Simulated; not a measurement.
The system is TaP.

```
CELL_PARAMETERS angstrom
-1.66250 1.66250 5.70070
1.66250 -1.66250 5.70070
1.66250 1.66250 -5.70070
ATOMIC_POSITIONS crystal
Ta 0.74958 0.74958 0.00000
Ta 0.49958 0.99958 0.50000
P 0.16642 0.16642 0.00000
P 0.91642 0.41642 0.50000
```

The cell is a database's computed one.

| Property | Result |
| --- | --- |
| Program | unnamed code |
| Task | relaxation of cell and atoms |
| Functional | PBEsol |
| Potentials or basis | all-electron LAPW, scalar-relativistic |
| Basis error allowed | 0.002 eV/atom |
| k mesh | 11 × 11 × 11 |
| Occupations | fermi-dirac, width 0.05 eV |
| Spin | no spin polarisation |

At the start: volume 15.76 Å³/atom.

Task: How do energy, volume and symmetry change on relaxing?

Result: Over 5 steps the energy falls by 4.5 meV/atom and the volume is 15.43 Å³/atom (-2.0 %); space group I4_1md (No. 109, to 0.05 Å).

Step by step:
```csv
step,energy change (eV),largest force (eV/Å),volume (Å³)
1,0.0000,0.0128,63.02
2,-0.0066,0.0274,60.80
3,-0.0178,0.0015,61.76
4,-0.0178,0.0014,61.73
5,-0.0178,0.0014,61.73
```

Final structure:
```
CELL_PARAMETERS angstrom
-1.65475 1.65475 5.63643
1.65475 -1.65475 5.63643
1.65475 1.65475 -5.63643
ATOMIC_POSITIONS crystal
Ta 0.74936 0.74936 0.00000
Ta 0.49936 0.99936 0.50000
P 0.16664 0.16664 0.00000
P 0.91664 0.41664 0.50000
```

Run time: the PBEsol cell relaxation behind this (4 atoms in its input) needed 14 min (wall time) on 2 threads of AMD EPYC 7571, with a peak memory of 0.98 GiB. The command was `dft run input.yaml --threads 2 --pin off --max-ram 8192MiB --backend cpu --events-out ev --progress --plain --runs-dir out`. The host was shared with other jobs. The program was a development build.
